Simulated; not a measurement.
MgCN$_{2}$: what symmetry allows forces and stress to be

```xyz
4
Lattice="1.6300 0.9411 4.7157 -1.6300 0.9411 4.7157 0.0000 -1.8822 4.7157" Properties=species:S:1:pos:R:3 pbc="T T T"
Mg    0.0000    0.0000    0.0000
C     0.0000    0.0000    7.2235
N     0.0000    0.0000    5.8484
N     0.0000    0.0000    8.2986
```

Computed with DFT PBEsol, scalar-relativistic, plane waves, PAW.

Settings: cutoff 420 eV, Γ-centred mesh 9×9×9 on the computed 4-atom cell, Gaussian smearing of 0.02 eV; no spin polarisation.

This distorted cell has space group R3m, with 6 operations.

Without a calculation: in which directions can each atom feel a force?

A force must be left unchanged by every operation that keeps its atom in place, so it lies in the space that those operations leave fixed. Atoms that the group maps onto each other feel forces of one size.
```
atom site symmetry operations at the site equivalent to atom allowed force (Cartesian)
 Mg1             3m                       6                   1   along (0.00, 0.00, 1.00)
  C2             3m                       6                   2   along (0.00, 0.00, 1.00)
  N3             3m                       6                   3   along (0.00, 0.00, 1.00)
  N4             3m                       6                   4   along (0.00, 0.00, 1.00)
```

That leaves 4 independent force components of 12, tied by 1 condition that the forces sum to zero, so 3 remain. A relaxation in this cell that keeps the symmetry moves the atoms in these directions alone.

And the stress tensor?

It must be invariant under the point group, which leaves 2 independent components: yz, xz, xy vanish; xx = yy.

Do the computed values obey this?

Yes. Forces (eV/Å):
```
Mg1   0.000   0.000   2.002
C2    0.000   0.000 -25.371
N3    0.000   0.000   5.345
N4    0.000   0.000  18.025
```

Stress (GPa, compression positive, xx yy zz yz xz xy): 0.84 0.84 41.58 0.00 0.00 0.00. The program imposes the same operations on density, forces and stress, so this confirms the analysis and is no independent test of the calculation.

 Some atoms are far too close here, so the PAW spheres overlap strongly and the numbers are rough.

The PBEsol single point behind this (4 atoms in its input) took 12 s on one thread (processor not recorded). Command: `dft run input.yaml --threads 1 --pin off --max-ram 1331MiB --backend cpu --events-out ev --progress --plain --runs-dir out`. The program was a development build.
